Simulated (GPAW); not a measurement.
**SmS in GPAW: convergence with smearing width (eV)**

Input of the first run (smearing width (eV) 0.5); the others differ in this setting and in those tied to it:

File run.py:

```python
from ase import Atoms
from ase.dft.bandgap import bandgap
from ase.io import write
from ase.units import GPa
from gpaw import GPAW, PW

atoms = Atoms(['Sm', 'S'],
              cell=[[0.0, 2.94, 2.94],
                    [2.94, 0.0, 2.94],
                    [2.94, 2.94, 0.0]],
              scaled_positions=[[0.5, 0.5, 0.5],
                                [0.0, 0.0, 0.0]],
              pbc=True)
atoms.set_initial_magnetic_moments([5.0, 0.0])

calc = GPAW(mode=PW(800),
            xc='PBE',
            kpts={'size': (6, 6, 6), 'gamma': True},
            occupations={'name': 'fermi-dirac', 'width': 0.5},
            nbands=24,
            convergence={'density': 1e-05, 'energy': 1e-05},
            maxiter=100,
            txt='gpaw.txt')
atoms.calc = calc
energy = atoms.get_potential_energy()
forces = atoms.get_forces()
stress = atoms.get_stress()
calc.write('gs.gpw')
write('result.traj', atoms)
print(f'Energy: {energy:.6f} eV')
print('Forces (eV/A):')
print(forces.round(4))
print('Stress (GPa):', (stress / GPa).round(3))
print('Moments:', calc.get_magnetic_moments().round(3))
print('Fermi level:', round(calc.get_fermi_level(), 4), 'eV')
print(f'Gap: {bandgap(calc)[0]:.4f} eV, direct: {bandgap(calc, direct=True)[0]:.4f} eV')
```

Potentials or basis: GPAW PAW data sets (gpaw-data 1.2.1), pw.

Command:

```sh
$ OMP_NUM_THREADS=1 python run.py
```

Hardware: 1 thread of AMD EPYC 7R43 64-Core Processor (Zen 3) (shared host).

Q: The values tried are 0.5, 0.3, 0.2, 0.15, 0.1, 0.05, 0.025, 0.01, loosest first. From which on does the largest site moment stay within 0.02 μB of the tightest run that finished?

A: From 0.1 on.

| smearing width (eV) | energy less the tightest run, at zero smearing (meV/atom) | pressure (GPa) | largest site moment (μB) | SCF cycles | CPU time (s) | peak memory (GiB) |
| --- | --- | --- | --- | --- | --- | --- |
| 0.5 | -261.95 | -1.23 | 5.39 | 14 | 54 | 0.24 |
| 0.3 | -143.59 | -1.13 | 5.48 | 14 | 53 | 0.24 |
| 0.2 | -80.41 | -1.12 | 5.51 | 14 | 54 | 0.24 |
| 0.15 | -51.10 | -1.16 | 5.52 | 14 | 53 | 0.23 |
| 0.1 | -25.01 | -1.26 | 5.53 | 14 | 53 | 0.24 |
| 0.05 | -5.60 | -1.48 | 5.54 | 14 | 55 | 0.23 |
| 0.025 | -1.12 | -1.59 | 5.54 | 15 | 56 | 0.23 |
| 0.01 | 0.00 | -1.62 | 5.55 | 16 | 59 | 0.24 |

Against the tightest run, the pressure stays within 0.1 GPa from 0.025 on. Not settled before the last step: the energy (to 1 meV/atom). Narrower smearing needs a denser k mesh, so at a fixed mesh the narrowest width isn't the most accurate. The tightest run that finished is the yardstick and may itself not be fully converged.

Caveat, for the tightest run too: one-centre terms of the f shell are cut off; the magnetic or orbital state may not be the lowest; spin-orbit coupling is left out, which moves the levels of the heavy elements; without U or exact exchange the f levels are misplaced, which can close gaps and shift moments and volumes. The state reached can hang on the start; a lower one may exist.
